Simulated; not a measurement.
# HgI: stress in a strained cell, part 2 of 2

Aim: deform HgI (zz strain of -2 %) and compute stress, forces and field gradients with LAPW, PAW and all-electron datasets made for the crystal.

DFT LDA; a database cell (COD). «Crystal datasets» are all-electron PAW datasets made for this crystal. Earlier steps stand in the parts before.

## (5) All-electron PAW on datasets made for the crystal

The input, input.yaml:

```yaml
crystal:
  lattice:
    - [-2.46, 2.46, 5.6889]
    - [2.46, -2.46, 5.6889]
    - [2.46, 2.46, -5.6889]
  atoms:
    - { symbol: Hg, position: [0.116, 0.116, 0.0] }
    - { symbol: Hg, position: [0.884, 0.884, 0.0] }
    - { symbol: I, position: [0.347, 0.347, 0.0] }
    - { symbol: I, position: [0.653, 0.653, 0.0] }
kpoints:
  mp_grid: { grid: [8, 8, 8] }
scf:
  occupations: { method: fermi_dirac, width: 0.02 }
hamiltonian:
  xc: lda
  pseudopotentials: { kind: all_electron, datasets: crystal }
output:
  forces: true
  stress: true
  eigenvalues: true
  efg: { contact_densities: true }
```

Launch:

```bash
> dft run input.yaml --threads 1 --pin off --max-ram 4096MiB --backend cpu --events-out ev --progress --plain --runs-dir out
```

Standard output:

```text
hamiltonian.pseudopotentials.datasets: crystal makes datasets for this crystal and solves the spheres of its atoms anew in each pass: cutoff 260.0 eV, the density's 1040.0 eV; for an error of 0.50 meV an atom under PBE, 2.0 meV for the cell; an energy difference from a run of another recipe may be off by several times the error for the cell, under r2SCAN by more, where some 0.1 meV an atom stays at smaller errors; I in spheres of 1.307 Å, 7 of its electrons in bands, 10 on its site; Hg in spheres of 1.318 Å, 12 of its electrons in bands, 8 on its site; only band paths and densities of states list, in semicore columns, the levels of the semicore shells that are solved separately: 4d of I, 5s of Hg, 5p of Hg
I, Hg: output.efg is read without spin–orbit coupling, which moves field gradients at and beside such atoms by some per cent and up to a factor of two; PAW files take it under magnetization.noncollinear and magnetization.spin_orbit
Engine: dft
Pseudopotentials: kind: all_electron
Pseudopotential: Hg, paw, valence charge 20, recommended cutoff 260 eV (normal), Koelling and Harmon's equation, gaussian nucleus
Pseudopotential: I, paw, valence charge 17, recommended cutoff 260 eV (normal), Koelling and Harmon's equation, gaussian nucleus
Functional definition: SPW92
  exchange = slater_x
  correlation = pw_c
Crystal: 4 atoms, lattice volume = 137.708 Å³
Basis set: ecut = 260 eV, 1331 PW (Γ)
Bands: 23, of which v1, the nominal top of the filled ones, is band 19 counted from 1 (18 counted from 0)
Symmetry: 16 space group operations
Space group: I4/mmm (ITA 139), of the structure as read, at distance tolerance 5.2e-5 Å
k-points: 59 of 512
Non-local potential: Hg, projectors of the file, l = 0: 1, l = 1: 1, l = 2: 2
Non-local potential: I, projectors of the file, l = 0: 1, l = 1: 1
PAW form: soft (Blöchl's): semilocal exchange-correlation on the pseudo side does not see the compensation charge
PAW one-centre angular grid: Hg, 590 points (default); XC on its mesh's 1799 points in the sphere
PAW one-centre angular grid: I, 110 points (default); XC on its mesh's 1841 points in the sphere
Initial density: superposition of atomic densities (neutral atoms: chi_scale 0, normalization atom)
Initial wavefunctions: pseudopotential atomic-orbital guess
Functional: x = slater, c = lda
iter 1 solved again at ethr=4.18e-3 eV; its pass at ethr=1.00e-1 eV (dr2=1.59e0 eV) is discarded
SCF iter   1: F=—  HF=-1454049.329649 eV  |F-HF|=—  |Δ(HF+E_count)|=         —  Δρ=2.45e-2  dr2=1.48e0  ethr=4.18e-3  ⟨swp⟩=5.3  Hψ=7648  notcnv=1
preconditioner: auto → Resta (q_TF=auto, 2.201 Å⁻¹)  ε∞=5.9  [insulator: Δε(μ)=2.037 eV  Ē_g=8.797 eV  σ=0.020 eV  W_gap=1.00  n_scr=30 (ndim 8)  ℏωp=19.5 eV  f_vac=0.015  D(μ)=0.00/eV (n_scr^D=0)  ε∞_Penn≈5.9]
SCF iter   2: F=—  HF=-1454048.909482 eV  |F-HF|=—  |Δ(HF+E_count)|=   4.20e-1  Δρ=1.09e-2  dr2=2.84e-1  ethr=3.89e-3  ⟨swp⟩=3.0  Hψ=2919  notcnv=0
iter 3 solved again at ethr=2.27e-5 eV; its pass at ethr=7.47e-4 eV (dr2=8.62e-3 eV) is discarded
SCF iter   3: F=—  HF=-1454048.800038 eV  |F-HF|=—  |Δ(HF+E_count)|=   1.09e-1  Δρ=2.58e-3  dr2=8.50e-3  ethr=2.27e-5  ⟨swp⟩=2.8  Hψ=6809  notcnv=0  defer=7
SCF iter   4: F=—  HF=-1454048.798204 eV  |F-HF|=—  |Δ(HF+E_count)|=   1.83e-3  Δρ=1.54e-3  dr2=2.64e-3  ethr=2.24e-5  ⟨swp⟩=2.7  Hψ=2660  notcnv=0  defer=6
SCF iter   5: F=—  HF=-1454048.798240 eV  |F-HF|=—  |Δ(HF+E_count)|=   3.62e-5  Δρ=5.07e-4  dr2=3.68e-4  ethr=6.95e-6  ⟨swp⟩=2.2  Hψ=3084  notcnv=0  defer=4
SCF iter   6: F=—  HF=-1454048.798092 eV  |F-HF|=—  |Δ(HF+E_count)|=   1.47e-4  Δρ=1.42e-4  dr2=2.83e-5  ethr=9.69e-7  ⟨swp⟩=3.0  Hψ=2971  notcnv=0  defer=2
SCF iter   7: F=—  HF=-1454048.798088 eV  |F-HF|=—  |Δ(HF+E_count)|=   4.77e-6  Δρ=5.79e-5  dr2=5.21e-6  ethr=7.45e-8  ⟨swp⟩=3.0  Hψ=2713  notcnv=0  defer=2
SCF iter   8: F=—  HF=-1454048.798087 eV  |F-HF|=—  |Δ(HF+E_count)|=   8.17e-8  Δρ=1.44e-5  dr2=3.36e-7  ethr=1.37e-8  ⟨swp⟩=3.0  Hψ=3149  notcnv=0  defer=1
SCF iter   9: F=-1454048.798087 eV  HF=-1454048.798087 eV  |F-HF|=3.96e-9  |Δ(HF+E_count)|=   2.72e-8  Δρ=3.68e-6  dr2=2.47e-8  ethr=8.85e-10  ⟨swp⟩=2.8  Hψ=2597  notcnv=0  defer=1
SCF 1 converged in 9 iterations: F = -1454048.798084 eV  dr2 = 2.47e-8
  Residual-converged pass: ⟨swp⟩=4.0  Hψ=3689  notcnv=0  max |occ|·‖R‖ = 6.6e-6 eV (tolerance 6.7e-6 eV)  dr2=2.45e-8  dr2_onsite=9.09e-9  max |Δocc| = 0.0e0
SCF converged after 9 iterations
Free energy (F): -1454048.798084 eV
Harris-Foulkes:  -1454048.798084 eV  (|F-HF|=3.96e-9)
Internal energy: -1454048.798084 eV  (E = F + TS)
E sigma→0 (E₀):  -1454048.798084 eV
Past the cutoff: the bands carry plane waves up to 1.75 times it, of which those up to 1.5 times it add -0.000344 eV an atom, each by itself; the spheres take 0.000826 eV an atom off the energy for waves past 1.75 times it
By the cutoff:   a pressure is off by up to 0.009 GPa (1.2 times the spheres' own share and the shells' term, over an atom's volume, and 0.004 GPa: a bound that held against runs at twice the plane waves)
Past the cutoffs: a stress includes 0.0019 GPa for waves and charges beyond them, in addition to the slope of what the spheres take
In the spheres:  the bands' charges fall short by 1.2e-7 e at most (sound up to 1e-3), those of shells solved beside the bands by 2.6e-7 e (sound up to 5e-4)
Fermi energy:    10.002064 eV
--- Per-component energies (eV) ---
  The terms above E_closure are by the made datasets' own strengths, without shells solved beside the bands.
--- Forces (eV/Å), atoms counted from 1 ---
  atom   1  Hg     0.00000000     0.00000000    -0.98190610
  atom   2  Hg    -0.00000000     0.00000000     0.98190610
  atom   3  I      0.00000000    -0.00000000     0.59804948
  atom   4  I      0.00000000    -0.00000000    -0.59804948
  max |Σ_I F_I| component: 6.66e-16 eV/Å
--- Stress (GPa, compression-positive) ---
       -1.017894      -0.000000      -0.000000
       -0.000000      -1.017894       0.000000
       -0.000000      -0.000000       2.020020
  P = ⅓ Tr σ = -0.0053 GPa (-0.053 kbar)
  It holds what live shells' own plane waves past their cutoff add
--- PAW observables at the nuclei: V_zz in 10²¹ V/m², potentials from the cell's mean, atoms counted from 1 ---
  atom   1  Hg V_zz =   -48.039860   η = 0.0000   by run symmetry: allowed
            electrostatic potential = -16781.624591 V   contact ρ = 14066335.158547 e/Å³
  atom   2  Hg V_zz =   -48.039860   η = 0.0000   by run symmetry: allowed
            electrostatic potential = -16781.624591 V   contact ρ = 14066335.158547 e/Å³
  atom   3  I  V_zz =   +49.872408   η = 0.0000   by run symmetry: allowed
            electrostatic potential = -8885.047098 V   contact ρ = 1597438.787803 e/Å³
  atom   4  I  V_zz =   +49.872408   η = 0.0000   by run symmetry: allowed
            electrostatic potential = -8885.047098 V   contact ρ = 1597438.787803 e/Å³
--- Band table (eV; the first three rows and the last of 59) ---
  k-point 0: bands = ["-3.3922", "-2.4645", "1.9339", "2.9905", "2.9905", "3.5683", "3.5912", "3.7240", "3.7240", "3.7252", "3.7806", "4.1040", "5.7174", "6.0942", "6.3013", "7.5906", "7.5906", "8.1653", "8.1653", "12.6136"]
  k-point 1: bands = ["-3.3369", "-2.4894", "1.9388", "2.9623", "2.9881", "3.5439", "3.6008", "3.6813", "3.6820", "3.7648", "3.8234", "4.0672", "5.4502", "5.9220", "6.3410", "7.4689", "8.0913", "8.1474", "8.6123", "12.6148"]
  k-point 2: bands = ["-3.2046", "-2.5564", "1.9462", "2.9010", "2.9829", "3.5237", "3.6270", "3.6473", "3.6555", "3.7967", "3.8745", "4.0181", "5.1132", "5.8720", "6.5886", "7.1926", "7.8925", "8.3752", "8.9021", "12.6827"]
  k-point 58: bands = ["-3.0355", "-2.8487", "1.8962", "2.8976", "2.8976", "3.5451", "3.6046", "3.6145", "3.7327", "3.7722", "3.9270", "3.9270", "4.9458", "6.8058", "6.9604", "6.9604", "8.2318", "8.6646", "8.6646", "11.9190"]
```

Wall time 13 s (1 thread of Intel Xeon 6975P-C (Granite Rapids), shared host); peak memory 0.82 GiB.

This run gives: pressure -0.01 GPa; gap on the k mesh 1.78 eV; largest force 0.982 eV/Å; Vzz Hg1 -48.0 (η = 0.00), I3 49.9 (η = 0.00) (10²¹ V/m²).

## (6) Side by side

Stress (GPa, compression positive):

```tsv
method	xx	yy	zz	yz	xz	xy
LAPW	-1.02	-1.02	2.02	0.00	0.00	0.00
PAW	-1.02	-1.02	2.01	0.00	0.00	0.00
crystal datasets	-1.02	-1.02	2.02	0.00	0.00	0.00
```

Forces (eV/Å):

```tsv
atom	LAPW x	LAPW y	LAPW z	PAW x	PAW y	PAW z	crystal datasets x	crystal datasets y	crystal datasets z
Hg1	0.000	0.000	-0.982	0.000	0.000	-0.982	0.000	0.000	-0.982
Hg2	0.000	0.000	0.982	0.000	0.000	0.982	0.000	0.000	0.982
I3	0.000	0.000	0.598	0.000	0.000	0.597	0.000	0.000	0.598
I4	0.000	0.000	-0.598	0.000	0.000	-0.597	0.000	0.000	-0.598
```

| method | pressure (GPa) | gap on the k mesh (eV) | largest force (eV/Å) | Vzz Hg1 (10²¹ V/m²) | Vzz I3 (10²¹ V/m²) | SCF cycles, by the record's count |
| --- | --- | --- | --- | --- | --- | --- |
| LAPW | -0.01 | 1.78 | 0.982 | – | – | 9 |
| PAW | -0.01 | 1.78 | 0.982 | -48.42 | 49.34 | 7 |
| crystal datasets | -0.01 | 1.78 | 0.982 | -48.04 | 49.87 | 9 |

## (7) What came out

What follows sums up all 2 parts.

| quantity | value |
| --- | --- |
| pressure | LAPW -0.01, PAW -0.01, crystal datasets -0.01 GPa |
| largest shear or deviatoric stress (LAPW) | 2.02 GPa |

In words: The largest part of the stress beyond the pressure is 2.02 GPa in size, in the zz component; the atoms are carried along and not relaxed. No run of the undeformed cell stands beside it, so pressure and stress hold what the given cell had before the change, as far as its symmetry allows. PAW: stress within 0.01 GPa of LAPW, forces within 1 meV/Å. Crystal datasets: stress within 0.01 GPa of LAPW, forces within 1 meV/Å. Spin-orbit coupling is left out, though the cell holds Hg; in elements this heavy it can shift bands and gaps by tenths of an eV.

These are semilocal Kohn-Sham gaps, which aren't the measured quantity. Such gaps usually fall short of the measured ones; spin-orbit coupling, left out here, narrows gaps with Hg, I, so the two errors partly cancel.
